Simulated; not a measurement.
# Fe2N (Pbcn): which magnetic order lies lowest, part 4 of 4

Aim: at the geometry relaxed with parallel moments, start Fe2N (Pbcn) in several magnetic orders and compare their energies.

DFT PBE, scalar-relativistic, plane waves, PAW. The steps go on from the part before.

## Step 5: Antiferromagnetic, in the cell as typed

Contents of input.yaml:

```yaml
crystal:
  lattice:
    - [4.3309525612, 0.0, 0.0]
    - [0.0, 5.4584280776, 0.0]
    - [0.0, 0.0, 4.7364311972]
  atoms:
    - { symbol: Fe, position: [0.2512424477, 0.1269066059, 0.0848375881], spin: 2.5 }
    - { symbol: Fe, position: [0.7512424477, 0.3730933941, 0.9151624119], spin: 2.5 }
    - { symbol: Fe, position: [0.2487575523, 0.3730933941, 0.5848375881], spin: 2.5 }
    - { symbol: Fe, position: [0.7487575523, 0.1269066059, 0.4151624119], spin: 2.5 }
    - { symbol: Fe, position: [0.2512424477, 0.8730933941, 0.5848375881], spin: -2.5 }
    - { symbol: Fe, position: [0.7512424477, 0.6269066059, 0.4151624119], spin: -2.5 }
    - { symbol: Fe, position: [0.2487575523, 0.6269066059, 0.0848375881], spin: -2.5 }
    - { symbol: Fe, position: [0.7487575523, 0.8730933941, 0.9151624119], spin: -2.5 }
    - { symbol: "N", position: [0.5, 0.1348103767, 0.75] }
    - { symbol: "N", position: [0.0, 0.3651896233, 0.25] }
    - { symbol: "N", position: [0.5, 0.8651896233, 0.25] }
    - { symbol: "N", position: [0.0, 0.6348103767, 0.75] }
basis:
  ecutwfc: 420
  ecutrho_ratio: 4
kpoints:
  mp_grid: { grid: [8, 6, 8] }
hamiltonian:
  xc: pbe
scf:
  occupations: { method: gaussian, width: 0.05 }
  lower_state_search: "off"
output:
  forces: true
  stress: true
  eigenvalues: true
  populations: true
magnetization:
  spin_polarized: true
```

Run with:

```console
> dft run input.yaml --threads 4 --pin off --max-ram 10240MiB --backend cpu --events-out ev --progress --plain --runs-dir out
```

The program printed:

```text
Warning: RAYON_NUM_THREADS=4 ignored (pool sized by the plan → 4); use --threads N
[... 9 set-up lines as earlier in the session ...]
Crystal: 12 atoms, lattice volume = 111.970 Å³
Basis set: ecut = 420 eV, 2179 PW (Γ), exchange–correlation on 60×80×64 points (8 copies of the dense FFT grid, shifted against one another)
Bands: 101, of which v1, the nominal top of the filled ones, is band 74 counted from 1 (73 counted from 0)
[... 1 set-up line as earlier in the session ...]
Space group: P21212 (ITA 18), of the structure as read, at distance tolerance 4.8e-5 Å
Magnetic group: BNS 60.425 (UNI 523), of the structure as read, at distance tolerance 4.8e-5 Å
k-points: 100 of 384 (time reversal used)
[... 6 set-up lines as earlier in the session ...]
Starting moments: Σ|m| = 20 μB on 8 of 12 sites
Starting magnetic order: antiferromagnet; an inversion exchanges its spin sublattices: spin-degenerate at every k-point
[... 2 set-up lines as earlier in the session ...]
iter 1 solved again at ethr=1.54e-3 eV; its pass at ethr=3.10e-3 eV (dr2=2.28e0 eV) is discarded
SCF iter   1: F=—  HF=-37379.284277 eV  |F-HF|=—  |Δ(HF+E_count)|=         —  Δρ=5.26e-2 (↑5.26e-2 ↓5.26e-2)  dr2=2.27e0  dr2_m=1.96e0  M=0.000 μB ∫|m|=15.577 μB  β_m=0.30  ethr=1.54e-3  ⟨swp⟩=2.0  Hψ=87171  notcnv=0
preconditioner: auto → Kerker (q_TF=auto, 2.858 Å⁻¹)  [metal: Δε(μ)=0.016 eV  Ē_g=9.171 eV  σ=0.050 eV  W_gap=0.18  n_scr=38 (ndim 8)  ℏωp=32.2 eV  f_vac=0.000  D(μ)=5.90/eV (n_scr^D=56)]
spin=Collinear: Kerker preconditioning applied to the charge; magnetization (m = ρ↑ − ρ↓) channel mixes plain (no charge-response kernel on spin).
SCF iter   2: F=—  HF=-37379.264585 eV  |F-HF|=—  |Δ(HF+E_count)|=   1.97e-2  Δρ=3.86e-2 (↑3.86e-2 ↓3.86e-2)  dr2=4.75e-1  dr2_m=1.19e0  M=-0.000 μB ∫|m|=15.465 μB  β_m=0.30  ethr=1.53e-3  ⟨swp⟩=2.3  Hψ=30164  notcnv=0
SCF iter   3: F=—  HF=-37379.490250 eV  |F-HF|=—  |Δ(HF+E_count)|=   2.26e-1  Δρ=3.04e-2 (↑3.04e-2 ↓3.04e-2)  dr2=2.51e-1  dr2_m=7.84e-1  M=0.000 μB ∫|m|=15.251 μB  β_m=0.30  ethr=3.21e-4  ⟨swp⟩=2.0  Hψ=24842  notcnv=0  defer=3812
SCF iter   4: F=—  HF=-37379.614419 eV  |F-HF|=—  |Δ(HF+E_count)|=   1.24e-1  Δρ=2.15e-2 (↑2.15e-2 ↓2.15e-2)  dr2=1.72e-2  dr2_m=4.62e-1  M=-0.000 μB ∫|m|=15.120 μB  β_m=0.30  ethr=1.70e-4  ⟨swp⟩=2.4  Hψ=26724  notcnv=0  defer=3814
SCF iter   5: F=—  HF=-37379.705615 eV  |F-HF|=—  |Δ(HF+E_count)|=   9.12e-2  Δρ=1.83e-2 (↑1.83e-2 ↓1.83e-2)  dr2=6.67e-3  dr2_m=3.41e-1  M=0.000 μB ∫|m|=14.897 μB  β_m=0.30  ethr=1.16e-5  ⟨swp⟩=2.0  Hψ=31156  notcnv=0  defer=3814
SCF iter   6: F=—  HF=-37379.762341 eV  |F-HF|=—  |Δ(HF+E_count)|=   5.67e-2  Δρ=1.56e-2 (↑1.56e-2 ↓1.56e-2)  dr2=1.39e-3  dr2_m=2.48e-1  M=-0.000 μB ∫|m|=14.715 μB  β_m=0.30  ethr=4.51e-6  ⟨swp⟩=2.0  Hψ=31010  notcnv=0  defer=3814
SCF iter   7: F=—  HF=-37379.797517 eV  |F-HF|=—  |Δ(HF+E_count)|=   3.52e-2  Δρ=1.34e-2 (↑1.34e-2 ↓1.32e-2)  dr2=5.24e-4  dr2_m=1.82e-1  M=0.001 μB ∫|m|=14.557 μB  β_m=0.30  ethr=9.39e-7  ⟨swp⟩=2.0  Hψ=31775  notcnv=0  defer=3814
SCF iter   8: F=—  HF=-37379.820303 eV  |F-HF|=—  |Δ(HF+E_count)|=   2.28e-2  Δρ=1.17e-2 (↑1.14e-2 ↓1.17e-2)  dr2=4.52e-4  dr2_m=1.36e-1  M=-0.002 μB ∫|m|=14.412 μB  β_m=0.30  ethr=3.54e-7  ⟨swp⟩=2.0  Hψ=31409  notcnv=0  defer=3814
SCF iter   9: F=—  HF=-37379.835725 eV  |F-HF|=—  |Δ(HF+E_count)|=   1.54e-2  Δρ=1.01e-2 (↑1.01e-2 ↓1.00e-2)  dr2=5.79e-4  dr2_m=1.04e-1  M=0.000 μB ∫|m|=14.277 μB  β_m=0.30  ethr=3.05e-7  ⟨swp⟩=2.0  Hψ=30825  notcnv=0  defer=3814
SCF iter  10: F=—  HF=-37379.846715 eV  |F-HF|=—  |Δ(HF+E_count)|=   1.10e-2  Δρ=8.94e-3 (↑8.94e-3 ↓8.90e-3)  dr2=1.41e-3  dr2_m=8.12e-2  M=0.000 μB ∫|m|=14.151 μB  β_m=0.30  ethr=3.05e-7  ⟨swp⟩=2.0  Hψ=29734  notcnv=0  defer=3814
SCF iter  11: F=—  HF=-37379.854252 eV  |F-HF|=—  |Δ(HF+E_count)|=   7.54e-3  Δρ=7.70e-3 (↑7.70e-3 ↓7.68e-3)  dr2=1.67e-4  dr2_m=6.06e-2  M=0.000 μB ∫|m|=14.052 μB  β_m=0.30  ethr=3.05e-7  ⟨swp⟩=2.0  Hψ=30605  notcnv=0  defer=3814
Mixer restart at iter 11: flushing history
spin-set hold released at iteration 11 (site moments contracting): the magnetisation degrees of freedom join the quasi-Newton model from the next iteration; the mixer history was flushed
SCF iter  12: F=—  HF=-37379.859980 eV  |F-HF|=—  |Δ(HF+E_count)|=   5.73e-3  Δρ=6.84e-3 (↑6.79e-3 ↓6.84e-3)  dr2=2.44e-4  dr2_m=4.76e-2  M=-0.000 μB ∫|m|=13.954 μB  β_m=0.28  ethr=1.13e-7  ⟨swp⟩=2.0  Hψ=30851  notcnv=0  defer=3814
SCF iter  13: F=—  HF=-37379.873470 eV  |F-HF|=—  |Δ(HF+E_count)|=   1.35e-2  Δρ=4.65e-3 (↑4.65e-3 ↓3.37e-3)  dr2=2.37e-3  dr2_m=1.64e-2  M=0.008 μB ∫|m|=13.613 μB  β_m=0.59  ethr=1.13e-7  ⟨swp⟩=2.9  Hψ=39944  notcnv=0  defer=3814
SCF iter  14: F=—  HF=-37379.881450 eV  |F-HF|=—  |Δ(HF+E_count)|=   7.98e-3  Δρ=3.08e-3 (↑2.06e-3 ↓3.08e-3)  dr2=3.29e-2  dr2_m=7.56e-4  M=-0.030 μB ∫|m|=13.143 μB  β_m=0.49  ethr=1.13e-7  ⟨swp⟩=3.0  Hψ=40125  notcnv=0  defer=3847
SCF iter  15: F=—  HF=-37379.880658 eV  |F-HF|=—  |Δ(HF+E_count)|=   7.92e-4  Δρ=5.95e-4 (↑5.95e-4 ↓4.81e-4)  dr2=1.11e-4  dr2_m=2.58e-4  M=0.001 μB ∫|m|=13.101 μB  β_m=0.75  ethr=1.13e-7  ⟨swp⟩=2.3  Hψ=34185  notcnv=0  defer=3832
SCF iter  16: F=—  HF=-37379.881151 eV  |F-HF|=—  |Δ(HF+E_count)|=   4.93e-4  Δρ=2.30e-4 (↑2.27e-4 ↓2.30e-4)  dr2=1.43e-4  dr2_m=1.23e-5  M=-0.000 μB ∫|m|=13.010 μB  β_m=0.68  ethr=7.52e-8  ⟨swp⟩=2.0  Hψ=31691  notcnv=0  defer=3829
SCF iter  17: F=—  HF=-37379.881144 eV  |F-HF|=—  |Δ(HF+E_count)|=   7.14e-6  Δρ=1.57e-4 (↑1.57e-4 ↓1.39e-4)  dr2=5.31e-5  dr2_m=4.70e-6  M=-0.000 μB ∫|m|=13.009 μB  β_m=0.59  ethr=7.52e-8  ⟨swp⟩=2.1  Hψ=27863  notcnv=0  defer=3829
SCF iter  18: F=—  HF=-37379.881175 eV  |F-HF|=—  |Δ(HF+E_count)|=   3.12e-5  Δρ=7.40e-5 (↑7.40e-5 ↓6.14e-5)  dr2=8.96e-6  dr2_m=1.75e-6  M=-0.000 μB ∫|m|=13.009 μB  β_m=0.79  ethr=3.59e-8  ⟨swp⟩=1.8  Hψ=22517  notcnv=0  defer=3857
SCF iter  19: F=—  HF=-37379.881177 eV  |F-HF|=—  |Δ(HF+E_count)|=   1.86e-6  Δρ=1.93e-5 (↑1.83e-5 ↓1.93e-5)  dr2=5.25e-7  dr2_m=1.52e-7  M=0.000 μB ∫|m|=13.011 μB  β_m=0.89  ethr=6.05e-9  ⟨swp⟩=2.0  Hψ=23291  notcnv=0  defer=3857
iter 20 met the thresholds in force, and the SCF goes on: an eigenvalue changes by 0.52 meV, over its tolerance of 0.50 meV (output.eigenvalues, Limitations)
SCF iter  20: F=-37379.881177 eV  HF=-37379.881177 eV  |F-HF|=1.46e-8  |Δ(HF+E_count)|=   2.77e-7  Δρ=6.10e-6 (↑5.29e-6 ↓6.10e-6)  dr2=3.94e-8  dr2_m=1.65e-8  M=0.000 μB ∫|m|=13.011 μB  β_m=0.95  ethr=6.76e-11  ⟨swp⟩=8.4  Hψ=102993  notcnv=0
SCF iter  21: F=-37379.881177 eV  HF=-37379.881177 eV  |F-HF|=1.46e-8  |Δ(HF+E_count)|=   3.47e-8  Δρ=2.53e-6 (↑2.00e-6 ↓2.53e-6)  dr2=1.75e-8  dr2_m=1.51e-9  M=-0.000 μB ∫|m|=13.011 μB  ethr=2.66e-11  ⟨swp⟩=1.8  Hψ=53260  notcnv=0
SCF 1 converged in 21 iterations: F = -37379.881177 eV  dr2 = 1.75e-8
SCF converged after 21 iterations
an eigenvalue changed by more than its tolerance at an iteration that met the thresholds in force, so the SCF went on 1 time: the last check found none over its tolerance
Magnetization: -0.0000 μB (74.0000 up, 74.0000 down)
Absolute magnetization: 13.0106 μB (∫|ρ↑−ρ↓|, with the PAW one-centre terms)
Spin contamination: 5.2646 ħ² per cell (⟨S²⟩ above its minimum at these occupations)
Per-site moments (μB) at R_I (Å): [(1.4034409233136838, 0.7703550012084419), (1.4034409233136842, 0.770355001208442), (1.4034409233136838, 0.7703550012084419), (1.4034409233136835, 0.7703550012084419), (-1.4034455600187805, 0.7703550012084421), (-1.4034455600187792, 0.7703550012084419), (-1.4034455600187805, 0.7703550012084419), (-1.4034455600187818, 0.7703550012084422), (-0.02587076204660518, 0.7703550012084419), (-0.025870762046605326, 0.7703550012084419), (0.025872247180581297, 0.7703550012084419), (0.02587224718058112, 0.7703550012084421)]
Free energy (F): -37379.881177 eV
Harris-Foulkes:  -37379.881177 eV  (|F-HF|=1.46e-8)
Internal energy: -37379.871638 eV  (E = F + TS)
E sigma→0 (E₀):  -37379.876408 eV
Entropy (-TS):   -0.009539 eV (-0.795 meV/atom)
Fermi energy:    18.469007 eV
--- Per-component energies (eV) ---
  E_band       = -1636.294491
  E_kinetic    = 3342.038295
  E_local      = -17833.540315  (includes V_loc(G=0)·N_el)
  E_nonlocal   = 1930.861961
  E_hartree    = 7451.442891
  E_xc         = -1185.255719
  E_vxc        = -1523.225637  (∫ρ·V_xc dr)
  E_paw        = -11433.251164  (= ΣΔE_a)
  E_vpaw       = -2455.326448  (= ΣTr[D̂ρ^β])
  E_aug_tail   = 0.007959  (compensation charges beyond the density's cutoff)
  E_ewald      = -19652.175545
  E_smearing   = -0.009539  (= −TS)
  E_closure    = 0.000000  (closes the sum)
  Σ components = -37379.881177   (vs F -37379.881177, Δ=0.00e0)
--- Forces (eV/Å), atoms counted from 1 ---
  atom   1  Fe     0.27725505     0.03292277     0.11755375
  atom   2  Fe     0.27725505    -0.03292277    -0.11755375
  atom   3  Fe    -0.27725505    -0.03292277     0.11755375
  atom   4  Fe    -0.27725505     0.03292277    -0.11755375
  atom   5  Fe     0.27727528    -0.03284310     0.11755299
  atom   6  Fe     0.27727528     0.03284310    -0.11755299
  atom   7  Fe    -0.27727528     0.03284310     0.11755299
  atom   8  Fe    -0.27727528    -0.03284310    -0.11755299
  atom   9  N      0.00000000    -0.04170795     0.00000000
  atom  10  N      0.00000000     0.04170795     0.00000000
  atom  11  N      0.00000000     0.04162228     0.00000000
  atom  12  N     -0.00000000    -0.04162228    -0.00000000
  max |Σ_I F_I| component: 2.78e-17 eV/Å
--- Stress (GPa, compression-positive) ---
        3.384304       0.000000       0.000000
        0.000000      -0.595323       0.000000
        0.000000       0.000000      -0.992079
  P = ⅓ Tr σ = 0.5990 GPa (5.990 kbar)
--- Band table (eV; the first three rows and the last of 200) ---
  k-point 0 ↑: bands = ["-69.7771", "-69.7545", "-69.7544", "-69.7518", "-67.9962", "-67.9724", "-67.9723", "-67.9695", "-36.0861", "-35.9927", "-35.9888", "-35.9804", "-35.9122", "-35.9037", "-35.8943", "-35.8427", "-35.6842", "-35.6458", "-35.6359", "-35.6047", "-34.4776", "-34.4038", "-34.3920", "-34.3686", "-34.1261", "-34.1234", "-34.1086", "-34.0466", "-33.8680", "-33.8144", "-33.8041", "-33.7649", "0.3710", "1.8878", "1.9013", "1.9913", "9.6578", "10.1870", "10.2595", "11.0800", "11.2723", "11.7414", "11.7468", "12.1610", "12.2622", "12.2678", "12.4246", "12.7907", "13.3724", "14.5466", "14.8603", "15.0258", "15.0425", "15.1273", "15.6907", "15.7459", "15.9503", "16.1071", "16.1547", "16.2340", "16.5168", "16.6931", "16.7324", "16.7444", "17.1368", "17.2751", "17.4218", "17.5785", "18.0028", "18.0493", "18.1104", "18.1622", "18.1723", "18.3588", "18.5557", "18.8477", "18.9527", "19.0178", "19.0761", "19.1492", "19.7259", "19.7876", "19.8115", "19.8798", "20.2778", "20.2992", "20.5483", "20.8535", "21.0727", "21.7377", "23.4244", "24.1622", "25.0778", "26.4265", "27.1562", "27.6493", "27.6691", "28.2737", "28.5364", "28.5687", "29.3977"]
  k-point 1 ↑: bands = ["-69.7765", "-69.7573", "-69.7524", "-69.7516", "-67.9956", "-67.9753", "-67.9701", "-67.9694", "-36.0836", "-36.0039", "-35.9808", "-35.9801", "-35.9099", "-35.9040", "-35.8940", "-35.8447", "-35.6833", "-35.6504", "-35.6315", "-35.6052", "-34.4756", "-34.4108", "-34.3869", "-34.3687", "-34.1287", "-34.1174", "-34.1099", "-34.0490", "-33.8668", "-33.8211", "-33.7979", "-33.7656", "0.4260", "1.8917", "1.9055", "1.9224", "9.7190", "10.1992", "10.2552", "10.7057", "11.5447", "11.7115", "11.7385", "12.1449", "12.2543", "12.2557", "12.4769", "12.8385", "13.4821", "14.5739", "14.7924", "14.9472", "15.0580", "15.0756", "15.7015", "15.7840", "15.9877", "16.0442", "16.1417", "16.2175", "16.5450", "16.5747", "16.7217", "16.9439", "17.1381", "17.3263", "17.4374", "17.5461", "17.9198", "17.9945", "18.1071", "18.1585", "18.2083", "18.3563", "18.6602", "18.8256", "18.9029", "19.0455", "19.0521", "19.2076", "19.6146", "19.6848", "19.8615", "19.9009", "20.2426", "20.5049", "20.5254", "20.8626", "21.0620", "21.7433", "23.3448", "23.6688", "25.3950", "26.4867", "27.2398", "27.5925", "27.8291", "28.3860", "28.5845", "28.8166", "29.3533"]
  k-point 2 ↑: bands = ["-69.7746", "-69.7607", "-69.7513", "-69.7511", "-67.9937", "-67.9790", "-67.9690", "-67.9688", "-36.0762", "-36.0190", "-35.9791", "-35.9751", "-35.9053", "-35.9046", "-35.8916", "-35.8508", "-35.6805", "-35.6576", "-35.6247", "-35.6069", "-34.4697", "-34.4227", "-34.3804", "-34.3693", "-34.1291", "-34.1135", "-34.1069", "-34.0559", "-33.8631", "-33.8312", "-33.7894", "-33.7675", "0.5851", "1.7255", "1.9060", "1.9154", "9.8923", "10.0657", "10.3215", "10.4414", "11.3044", "11.6813", "11.9875", "12.0953", "12.2208", "12.2522", "12.6580", "12.9554", "13.7233", "14.6181", "14.6576", "14.7305", "14.9383", "15.1784", "15.6842", "15.8533", "15.8658", "16.0183", "16.0483", "16.2440", "16.4683", "16.7383", "16.8254", "17.1086", "17.1566", "17.2979", "17.4204", "17.6764", "17.6987", "17.9455", "18.1312", "18.2529", "18.2736", "18.3322", "18.7489", "18.7635", "18.8353", "18.9618", "19.1341", "19.2941", "19.4455", "19.4864", "19.8866", "19.9773", "20.2617", "20.4479", "20.6979", "20.9644", "21.0108", "21.8549", "22.8844", "23.1516", "25.8187", "26.6558", "27.3212", "27.5796", "28.0917", "28.6348", "28.6699", "28.9180", "29.2780"]
  k-point 99 ↓: bands = ["-69.7595", "-69.7595", "-69.7592", "-69.7592", "-67.9778", "-67.9778", "-67.9775", "-67.9775", "-36.0495", "-36.0495", "-35.9790", "-35.9790", "-35.9080", "-35.9080", "-35.8653", "-35.8653", "-35.6546", "-35.6546", "-35.6260", "-35.6260", "-34.4409", "-34.4409", "-34.3864", "-34.3864", "-34.1131", "-34.1131", "-34.0924", "-34.0924", "-33.8284", "-33.8284", "-33.7929", "-33.7929", "1.5555", "1.5555", "1.5642", "1.5642", "10.2523", "10.2523", "10.2749", "10.2749", "11.4994", "11.4994", "11.6598", "11.6598", "12.2609", "12.2609", "12.2708", "12.2708", "14.8427", "14.8427", "15.0453", "15.0453", "15.3278", "15.3278", "15.3324", "15.3324", "16.0323", "16.0323", "16.2180", "16.2180", "16.6463", "16.6463", "16.8012", "16.8012", "17.0603", "17.0603", "17.2694", "17.2694", "17.6729", "17.6729", "17.7794", "17.7794", "17.9166", "17.9166", "18.6619", "18.6619", "18.8602", "18.8602", "19.0680", "19.0680", "19.9558", "19.9558", "20.0866", "20.0866", "20.5094", "20.5094", "21.0478", "21.0478", "23.2218", "23.2218", "23.3200", "23.3200", "25.0045", "25.0045", "25.2443", "25.2443", "28.6117", "28.6117", "28.7899", "28.7899", "30.6373"]
--- Löwdin populations: 12 sites ---
  site symbol       q [e]    m [muB]
     0     Fe     15.5237     1.5503
     1     Fe     15.5237     1.5503
     2     Fe     15.5237     1.5503
     3     Fe     15.5237     1.5503
     4     Fe     15.5236    -1.5503
     5     Fe     15.5236    -1.5503
     6     Fe     15.5236    -1.5503
     7     Fe     15.5236    -1.5503
     8      N      5.6195    -0.0162
     9      N      5.6195    -0.0162
    10      N      5.6195     0.0162
    11      N      5.6195     0.0162
  spilling = 0.009007 (of n_electrons = 148.000000)
```

It took 4.5 min on 4 threads of Intel Xeon at 2.50GHz (Skylake/Cascade Lake), shared host; peak memory 1.8 GiB.

Read off: volume 9.331 Å³/atom, pressure 0.60 GPa, a metal on this mesh, moments in the atoms' spheres Fe 1.40, -1.40 μB.

In this order, neighbours among magnetic atoms: 6 of 12 parallel, 2 of 6 parallel (shell by shell, nearest first).

## Step 6: No spin polarisation

Contents of input.yaml:

```yaml
crystal:
  lattice:
    - [4.3309525612, 0.0, 0.0]
    - [0.0, 5.4584280776, 0.0]
    - [0.0, 0.0, 4.7364311972]
  atoms:
    - { symbol: Fe, position: [0.2512424477, 0.1269066059, 0.0848375881] }
    - { symbol: Fe, position: [0.7512424477, 0.3730933941, 0.9151624119] }
    - { symbol: Fe, position: [0.2487575523, 0.3730933941, 0.5848375881] }
    - { symbol: Fe, position: [0.7487575523, 0.1269066059, 0.4151624119] }
    - { symbol: Fe, position: [0.2512424477, 0.8730933941, 0.5848375881] }
    - { symbol: Fe, position: [0.7512424477, 0.6269066059, 0.4151624119] }
    - { symbol: Fe, position: [0.2487575523, 0.6269066059, 0.0848375881] }
    - { symbol: Fe, position: [0.7487575523, 0.8730933941, 0.9151624119] }
    - { symbol: "N", position: [0.5, 0.1348103767, 0.75] }
    - { symbol: "N", position: [0.0, 0.3651896233, 0.25] }
    - { symbol: "N", position: [0.5, 0.8651896233, 0.25] }
    - { symbol: "N", position: [0.0, 0.6348103767, 0.75] }
basis:
  ecutwfc: 420
  ecutrho_ratio: 4
kpoints:
  mp_grid: { grid: [8, 6, 8] }
hamiltonian:
  xc: pbe
scf:
  occupations: { method: gaussian, width: 0.05 }
output:
  forces: true
  stress: true
  eigenvalues: true
```

Run with:

```console
> dft run input.yaml --threads 4 --pin off --max-ram 10240MiB --backend cpu --events-out ev --progress --plain --runs-dir out
```

The program printed (excerpt; [...] marks lines left out):

```text
Warning: RAYON_NUM_THREADS=4 ignored (pool sized by the plan → 4); use --threads N
[...]
[... 4 set-up lines as earlier in the session ...]
[...]
Crystal: 12 atoms, lattice volume = 111.970 Å³
[...]
  atom   5  Fe     0.23403878     0.30466764     0.02246573
  atom   6  Fe     0.23403878    -0.30466764    -0.02246573
  atom   7  Fe    -0.23403878    -0.30466764     0.02246573
  atom   8  Fe    -0.23403878     0.30466764    -0.02246573
[...]
--- Stress (GPa, compression-positive) ---
       -4.584051       0.000000       0.000000
        0.000000     -13.889705       0.000000
        0.000000       0.000000      -9.347797
  P = ⅓ Tr σ = -9.2739 GPa (-92.739 kbar)
--- Band table (eV; the first three rows and the last of 100) ---
[...]
```

Run time: 27 s. Hardware: 4 threads of Intel Xeon at 2.50GHz (Skylake/Cascade Lake), shared host; peak memory 1.1 GiB.

In short: volume 9.331 Å³/atom, pressure -9.27 GPa, metallic.

## Step 7: Comparison

Orders of one name are numbered as they were run above.

```csv
order,above the lowest (meV/atom),largest moment (μB),pressure (GPa),gap on the mesh (eV),order kept
ferromagnetic,0.0,1.42,0.0,0.00,yes
"antiferromagnetic, in the cell as typed (1)",43.6,1.38,0.7,0.00,yes
"antiferromagnetic, in the cell as typed (2)",14.2,1.59,3.7,0.00,yes
"antiferromagnetic, in the cell as typed (3)",41.3,1.46,2.1,0.00,yes
"antiferromagnetic, in the cell as typed (4)",31.8,1.40,0.6,0.00,yes
no spin polarisation,93.3,0.00,-9.3,0.00,yes
```

The first row is the run of the earlier session that started with parallel moments (-3115.0215 eV/atom).

## Step 8: Summary of results

This closing draws on all 4 parts.

| quantity | value |
| --- | --- |
| orders tried | 6 |
| lowest | ferromagnetic |
| largest moment there | 1.42 μB |
| next above it | antiferromagnetic, in the cell as typed (2), 14.2 meV/atom |

In words: Of the orders that kept their pattern, the lowest is: ferromagnetic. The next lies 14.2 meV/atom higher. Under stress at this geometry, and so lower once relaxed: antiferromagnetic, in the cell as typed (2) (3.7 GPa); antiferromagnetic, in the cell as typed (3) (2.1 GPa); no spin polarisation (-9.3 GPa). Only these orders were tried, at zero temperature; the one found in experiment may not be among them.
